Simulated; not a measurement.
# Ti: the effect of Hubbard term

The system is Ti.

```
Ti
1.0
     4.56737    0.00000    0.00000
    -2.28369    3.95546    0.00000
     0.00000    0.00000    2.82624
Ti
3
Direct
  0.66667 0.33333 0.50000
  0.33333 0.66667 0.50000
  0.00000 0.00000 0.00000
```

This isn't the form of Ti at room conditions, which is hcp.

Alike in all runs:

```yaml
Program: an electronic-structure code
Task: single point
Functional: PBEsol
Potentials_or_basis: built-in PAW
Cutoff: "420 eV (not typed: the program's choice for these potentials)"
k_mesh: 7 × 7 × 9
Occupations: fermi-dirac, width 0.05 eV
Spin: no spin polarisation
Hubbard_projectors: ortho-atomic (the default)
Double_counting: fll (the default)
```

```csv
Hubbard term,pressure (GPa)
Ti d U = 4 eV,2.4
Ti d U = 5 eV,4.5
Ti d U = 6 eV,?
Ti d U = 8 eV,36.2
```

Question: What does the run with Hubbard term Ti d U = 6 eV give?

Answer: Pressure 7.1 GPa.

Worked out: A straight line through the other rows of the pressure, of slope 8.94 GPa per eV, gives 17.3 GPa, against the run's 7.1.

Caveats: U without spin polarisation on a metal has little footing; the PAW data sets come from PBE, with cores solved anew for the run's functional, which leaves a small shift of forces and pressure; the U is typed as a test and isn't derived for this compound; the pressure on the cell as given is tens of GPa (some runs).

Timing: 4 timed runs behind this (PBEsol+U single point; inputs of 3 atoms) took 2.5 to 20 s of wall time each, on 2 threads of Arm Neoverse V2. Launch command: `dft run input.yaml --threads 2 --pin off --max-ram 5632MiB --backend cpu --events-out ev --progress --plain --runs-dir out`. The hosts were shared, so the times are rough. The program was a development build.
